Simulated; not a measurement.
CuPd:

```
CELL_PARAMETERS angstrom
1.51733 -2.19697 0.00000
1.51733 2.19697 0.00000
0.00000 0.00000 4.18800
ATOMIC_POSITIONS crystal
Pd 0.50000 0.50000 0.50000
Cu 0.00000 0.00000 0.00000
```

The cell comes from a database or a generator and needn't be the stable form of this composition.

Base run:

```yaml
Program: an electronic-structure code
Functional: PBEsol
Potentials_or_basis: all-electron LAPW, scalar-relativistic
Cutoff: 297 eV (chosen from the basis error)
Basis_error_allowed: 0.001 eV/atom
k_mesh: 11 × 11 × 7
Occupations: fermi-dirac, width 0.05 eV
Spin: no spin polarisation
```

Its results: pressure -8.5 GPa.

Q: The run is repeated on the same cell with these changes: functional from PBEsol to LDA. What comes out?

A: Pressure -13.8 GPa.

LDA binds more tightly than PBEsol, so the same cell stands under less pressure.

Two timed runs behind this (inputs of 2 atoms) took 34 s of wall time each, on one thread of Intel Xeon Platinum 8488C (Sapphire Rapids). The hosts were shared, so the times are rough. The program was a development build.
